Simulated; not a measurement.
## BaGe: what symmetry allows forces and stress to be

```xyz
4
Lattice="2.5285 -5.9710 0.0000 2.5285 5.9710 0.0000 0.0000 0.0000 4.2990" Properties=species:S:1:pos:R:3 pbc="T T T"
Ba    2.5285   -4.2541    3.2243
Ba    2.5285    4.2991    1.0748
Ge    2.5285   -0.7643    3.2243
Ge    2.5285    0.7643    1.0748
```

Theory: DFT PBEsol, scalar-relativistic, plane waves, PAW.

Settings: cutoff 420 eV, Γ-centred mesh 8×8×8 on the computed 4-atom cell, Gaussian smearing of 0.10 eV; no spin polarisation.

This distorted cell has space group Amm2, with 4 operations.

**Question.** Without a calculation: in which directions can each atom feel a force?

**Answer.** A force must be left unchanged by every operation that keeps its atom in place, so it lies in the space that those operations leave fixed. Atoms that the group maps onto each other feel forces of one size.
```csv
atom,site symmetry,operations at the site,equivalent to atom,allowed force (Cartesian)
Ba1,mm2,4,1,"along (0.00, 1.00, 0.00)"
Ba2,mm2,4,2,"along (0.00, 1.00, 0.00)"
Ge3,mm2,4,3,"along (0.00, 1.00, 0.00)"
Ge4,mm2,4,4,"along (0.00, 1.00, 0.00)"
```

That leaves 4 independent force components of 12, tied by 1 condition that the forces sum to zero, so 3 remain. A relaxation in this cell that keeps the symmetry moves the atoms in these directions alone.

**Question.** And the stress tensor?

**Answer.** It must be invariant under the point group, which leaves 3 independent components: yz, xz, xy vanish.

**Question.** Do the computed values obey this?

**Answer.** Yes. Forces (eV/Å):
```
Ba1  0.000 -0.284  0.000
Ba2  0.000  0.204  0.000
Ge3  0.000  0.036  0.000
Ge4  0.000  0.044  0.000
```

Stress (GPa, compression positive, xx yy zz yz xz xy): -1.35 -0.74 -1.38 0.00 0.00 0.00. The program imposes the same operations on density, forces and stress, so this confirms the analysis and is no independent test of the calculation.

Cost: the PBEsol single point behind this (4 atoms in its input) took 37 s on one thread (processor not recorded). The program was a development build.
